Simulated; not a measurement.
**AlGaN$_{2}$ (P-4m2), frozen normal mode**

Method: DFT r2SCAN, scalar-relativistic, plane waves, PAW. Settings: plane waves to 500 eV, k-mesh 8×8×4 (Γ-centred), Gaussian smearing 0.05 eV. No spin polarisation. Energies are free energies at this smearing, counted from the undisturbed cell; pressure is positive in compression.

Reference structure (relaxed at this level; it needn't be the usual structure):

```yaml
crystal:
  lattice:
    - [3.13853, 0.00000, 0.00000]
    - [0.00000, 3.13853, 0.00000]
    - [0.00000, 0.00000, 8.84471]
  atoms:
    - { symbol: Al, position: [0.50000, 0.50000, 0.25000] }
    - { symbol: Al, position: [0.50000, 0.50000, 0.75000] }
    - { symbol: Ga, position: [0.00000, 0.00000, 0.00000] }
    - { symbol: Ga, position: [0.00000, 0.00000, 0.50000] }
    - { symbol: N, position: [0.50000, 0.00000, 0.36954] }
    - { symbol: N, position: [0.50000, 0.00000, 0.86954] }
    - { symbol: N, position: [0.00000, 0.50000, 0.13046] }
    - { symbol: N, position: [0.00000, 0.50000, 0.63046] }
```

A zone-centre mode of this cell is frozen in: each atom moves by x times its row below, so x is the largest displacement.
```
atom ux uy uz
 Al1  0.000  0.000   0.000
 Al2  0.000  0.000   0.000
 Ga3  0.000  0.000  -0.222
 Ga4  0.000  0.000   0.222
  N5  0.000  0.000  -1.000
  N6  0.000  0.000   1.000
  N7  0.000  0.000   1.000
  N8  0.000  0.000  -1.000
```

```
  x (Å)  ΔE (meV/cell) force along the mode (eV/Å) pressure (GPa) gap on the mesh (eV)
-0.3000         5391.7                        33.49            15.6                  0.48
-0.1500         1412.8                        18.57             4.0                  2.22
 0.0000            0.0                         0.00             0.0                  3.37
 0.0375              ?                        -4.77               ?                  3.27
 0.0750          357.0                        -9.49             1.0                  3.00
 0.1125          799.7                       -14.10             2.3                  2.64
 0.1875         2189.4                       -22.81             6.2                  1.77
 0.2250         3120.2                       -26.77             8.9                  1.32
 0.2625              ?                            ?            12.0                  0.89
```

By symmetry 0.3000 repeats -0.3000, -0.2250 repeats 0.2250, 0.1500 repeats -0.1500, -0.0750 repeats 0.0750 in energy; the slope of the energy along the path changes sign there.

Q: Give the withheld values.

A: ΔE (meV/cell) at x (Å) = 0.0375: 89.5; pressure (GPa) at x (Å) = 0.0375: 0.3; ΔE (meV/cell) at x (Å) = 0.2625: 4192.8; force along the mode (eV/Å) at x (Å) = 0.2625: -30.37.

Cost: 9 runs of about 2 core-minutes in all, on Intel Xeon 6975P-C (Granite Rapids) (shared hosts).